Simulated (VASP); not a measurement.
A run of VASP 6.6.1:

Contents of INCAR:

```
SYSTEM = BP
ALGO = Normal ; EDIFF = 1E-7
ENCUT = 520 ; GGA = PE
ISIF = 2 ; ISMEAR = -1
LASPH = .True. ; LCHARG = .True.
LELF = .True. ; LREAL = .False.
LVHAR = .True. ; LWAVE = .False.
NBANDS = 16 ; NELM = 100
PREC = Accurate ; SIGMA = 0.05
```

KPOINTS

```
k-points
0
Gamma
  10 10 5
  0 0 0
```

POSCAR

```
BP
1.0
    3.1883156361      0.0000000000      0.0000000000
   -1.5941578181      2.7611623362      0.0000000000
    0.0000000000      0.0000000000      5.2900735300
P B
2 2
Direct
    0.3333333333      0.6666666667      0.3745926600
    0.6666666667      0.3333333333      0.8745926600
    0.3333333333      0.6666666667      0.0004073400
    0.6666666667      0.3333333333      0.5004073400
```

Potentials or basis: VASP PAW PBE potentials, release 64 (P, B).

Run with:

```sh
$ cat potpaw_PBE.64/P/POTCAR potpaw_PBE.64/B/POTCAR > POTCAR
$ mpirun -np 1 vasp_std > vasp.out
```

Hardware: 1 thread of Intel(R) Xeon(R) Platinum 8488C (Sapphire Rapids), with other jobs on the host.

Task: How long does it take, and how much memory?

Result: Wall time 41 s on 1 thread of Intel(R) Xeon(R) Platinum 8488C (Sapphire Rapids), with other jobs on the host, peak memory 0.16 GiB. Counts: scf iterations 14, k points 42.
